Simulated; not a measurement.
# AlAs (F-43m): a single-point run

The task is a single-point run on AlAs (F-43m). The structure is shown as the input types it.

Computed with an electronic-structure code (DFT PBE, scalar-relativistic, plane waves, PAW, unless a step's input says otherwise).

**1. Starting point**

The structure is cubic, space group F-43m (No. 216). Conventional cell: a = 5.661 Å, b = 5.661 Å, c = 5.661 Å, α = 90.00°, β = 90.00°, γ = 90.00°. Al (site symmetry -43m) is surrounded by 4 As at 2.45 Å. As (site symmetry -43m) has 4 Al at 2.45 Å in its first shell of neighbours.

Coordinates:

```
Al As
1.0
     0.00000    2.83040    2.83040
     2.83040    0.00000    2.83040
     2.83040    2.83040    0.00000
Al As
1 1
Direct
  0.00000 0.00000 0.00000
  0.75000 0.75000 0.75000
```

**2. The run**

input.yaml reads:

```yaml
crystal:
  lattice:
    - [0.0, 2.83040004, 2.83040004]
    - [2.83040004, 0.0, 2.83040004]
    - [2.83040004, 2.83040004, 0.0]
  atoms:
    - { symbol: Al, position: [0.0, 0.0, 0.0] }
    - { symbol: As, position: [0.75, 0.75, 0.75] }
basis:
  ecutwfc: 420
  ecutrho_ratio: 4
kpoints:
  mp_grid: { grid: [8, 8, 8] }
hamiltonian:
  xc: pbe
scf:
  occupations: { method: gaussian, width: 0.05 }
  mixing: { algorithm: anderson, beta: 0.001, ndim: 1 }
  max_iter: 60
output:
  forces: true
  stress: true
```

Command:

```sh
$ dft run input.yaml --threads 4 --pin off --max-ram 8192MiB --backend cpu --events-out ev --progress --plain --runs-dir out
```

**Question.** How will this run end, and is anything wrong with its input?

The run converged and reported no error. That alone doesn't make the input a sound one.

Look at the input: scf.mixing.algorithm is anderson; scf.mixing.beta is 0.001; scf.mixing.ndim is 1. The risk: mixing too weak. The residual crept for many cycles and then fell at once, which so weak a step can't do by itself: the program changed its mixing. Several mixing settings were changed at once, so this run can't tell how much each is to blame.

To check: delete scf.mixing.algorithm, scf.mixing.beta and scf.mixing.ndim (the default then holds).

Of two timed runs behind this (inputs of 2 atoms), the shorter needed 0.61 s of wall time and the longer 2.4 s, on 4 threads of Arm Neoverse V1. For example: PBE single point, 0.61 s. The hosts were shared, so the times are rough. The program was a development build.
